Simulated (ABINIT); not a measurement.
MnAu:

```
CELL_PARAMETERS angstrom
3.20776 0.00000 0.00000
0.00000 3.20776 0.00000
0.00000 0.00000 3.20776
ATOMIC_POSITIONS crystal
Au 0.00000 0.00000 0.00000
Mn 0.50000 0.50000 0.50000
```

The cell comes from a database or a generator and needn't be the stable form of this composition.

Base run:

* Program: ABINIT 10.8.3 (patched build)
* Functional: PBE
* Potentials or basis: JTH PAW PBE v2.0
* Cutoff: 707 eV
* k mesh: 6 × 6 × 6
* Occupations: fermi-dirac, width 0.05 eV
* Spin: no spin polarisation

Its results: band gap on the k mesh none (metal or under the smearing width); pressure -17.2 GPa.

Problem. The run is repeated on the same cell with these changes: spin from no spin polarisation to collinear spin, random start. What comes out?

Solution. Band gap on the k mesh none (metal or under the smearing width); pressure 1.1 GPa; net moment 4.09 μB per cell; site moments Au +0.08; Mn +3.78 μB.

Time and hardware: of two timed runs behind this (PBE single point; inputs of 2 atoms), the shorter took 34 s of wall time and the longer 71 s, on one thread of Arm Neoverse V1. Launch command: `abinit run.abi > log 2>&1`. The hosts were shared, so the times are rough.
